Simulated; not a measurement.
A run of the program:

The input input.yaml:

```yaml
crystal:
  lattice:
    - [4.02918278, 0.0, 0.0]
    - [0.0, 4.02918278, 0.0]
    - [0.0, 0.0, 4.02918278]
  atoms:
    - { symbol: Nb, position: [0.516677, 0.499532, 0.481896] }
    - { symbol: K, position: [0.013553, 0.015653, -0.003319] }
    - { symbol: O, position: [0.498215, 0.519543, 0.004968] }
    - { symbol: O, position: [0.496482, 0.014055, 0.500379] }
    - { symbol: O, position: [-0.001173, 0.509513, 0.523866] }
hamiltonian:
  xc: rpbe
  pseudopotentials: { kind: paw_fr }
  dispersion: d3bj
kpoints:
  mp_grid: { grid: [5, 5, 5], shift: [0.5, 0.5, 0.5] }
scf:
  occupations: { method: tetrahedron }
output:
  forces: true
  stress: true
  write_density: true
  write_potential: true
  elf: true
  volumetric_format: npy
magnetization:
  noncollinear: true
  spin_orbit: true
```

Potentials or basis: built-in PAW.

The run is started by

```console
$ dft run input.yaml --threads 2 --pin off --max-ram 5120MiB --backend cpu --events-out ev --progress --plain --runs-dir out
```

Hardware: 2 threads of Arm Neoverse V1, with other jobs on the host.

Question: How long does it take, and how much memory?

Answer: Run time: 41 s on 2 threads of Arm Neoverse V1 (shared host), peak memory 0.7 GiB. Counts: scf iterations 10, plane waves 1309, k points 63, bands 52.
